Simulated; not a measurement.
## A run on TiCo₂ that went wrong

Intended: TiCo₂, PBEsol, plane waves and PAW. The input:

```yaml
crystal:
  lattice:
    - [0.0, 3.352, 3.352]
    - [3.352, 0.0, 3.352]
    - [3.352, 3.352, 0.0]
  atoms:
    - { symbol: Ti, position: [0.5, 0.5, 0.5], spin: -0.31 }
    - { symbol: Ti, position: [0.75, 0.75, 0.75], spin: -0.31 }
    - { symbol: Co, position: [0.125, 0.125, 0.125], spin: 0.82 }
    - { symbol: Co, position: [0.625, 0.125, 0.125], spin: 0.82 }
    - { symbol: Co, position: [0.125, 0.125, 0.625], spin: 0.82 }
    - { symbol: Co, position: [0.125, 0.625, 0.125], spin: 0.82 }
basis:
  ecutwfc: 420
kpoints:
  mp_grid: { grid: [10, 10, 10] }
hamiltonian:
  xc: gga
scf:
  occupations: { method: gaussian, width: 0.1 }
output:
  forces: true
  stress: true
  eigenvalues: true
  populations: true
magnetization:
  spin_polarized: true
```

Command:

```bash
dft run input.yaml --threads 1 --pin off --max-ram 2560MiB --backend cpu --events-out ev --progress --plain --runs-dir out
```

Output, shortened:

```text
Error: YAML parse error: error: line 18 column 7: hamiltonian.xc: unknown variant `gga`, expected one of `lda`, `lda-pw`, `pw92`, `pbe`, `pbesol`, `rpbe`, `revpbe`, `blyp`, `pbe0`, `revpbe0`, `b3lyp`, `b3lyp5`, `hse06`, `wpbeh`, `hiss`, `lc_wpbe`, `cam_b3lyp`, `hf`, `r2scan`, `r2scanh`, `r2scan0`, `r2scan50`
  --> <input>:18:7
   |
16 |   mp_grid: { grid: [10, 10, 10] }
17 | hamiltonian:
18 |   xc: gga
   |       ^ hamiltonian.xc: unknown variant `gga`, expected one of `lda`, `lda-pw`, `pw92`, `pbe`, `pbesol`, `rpbe`, `revpbe`, `blyp`, `pbe0`, `revpbe0`, `b3lyp`, `b3lyp5`, `hse06`, `wpbeh`, `hiss`, `lc_wpbe`, `cam_b3lyp`, `hf`, `r2scan`, `r2scanh`, `r2scan0`, `r2scan50`
19 | scf:
20 |   occupations: { method: gaussian, width: 0.1 }
   |
```

Problem. What is the cause?
A. An unconverged density accepted at the iteration limit
B. An atom listed twice
C. A functional's name that the program doesn't know
D. Lattice vectors converted from bohr twice
E. Starting moments without spin polarisation

Solution. C. The name isn't in the program's list. The cure is a listed name.

The change to the input (which also takes the starting moments of the reference run):

```diff
 crystal:
   atoms:
-    - { symbol: Ti, position: [0.5, 0.5, 0.5], spin: -0.31 }
-    - { symbol: Ti, position: [0.75, 0.75, 0.75], spin: -0.31 }
-    - { symbol: Co, position: [0.125, 0.125, 0.125], spin: 0.82 }
-    - { symbol: Co, position: [0.625, 0.125, 0.125], spin: 0.82 }
-    - { symbol: Co, position: [0.125, 0.125, 0.625], spin: 0.82 }
-    - { symbol: Co, position: [0.125, 0.625, 0.125], spin: 0.82 }
+    - { symbol: Ti, position: [0.5, 0.5, 0.5], spin: -0.33 }
+    - { symbol: Ti, position: [0.75, 0.75, 0.75], spin: -0.33 }
+    - { symbol: Co, position: [0.125, 0.125, 0.125], spin: 0.85 }
+    - { symbol: Co, position: [0.625, 0.125, 0.125], spin: 0.85 }
+    - { symbol: Co, position: [0.125, 0.125, 0.625], spin: 0.85 }
+    - { symbol: Co, position: [0.125, 0.625, 0.125], spin: 0.85 }
 hamiltonian:
-  xc: gga
+  xc: pbesol
```

Result of the mended run: no gap, site moments (μB) Ti -0.28 (×2), Co +0.74 (×4).

The mended run took 23 s on 1 thread of Intel(R) Xeon(R) 6975P-C (Granite Rapids), on a shared host, peak memory 0.67 GiB.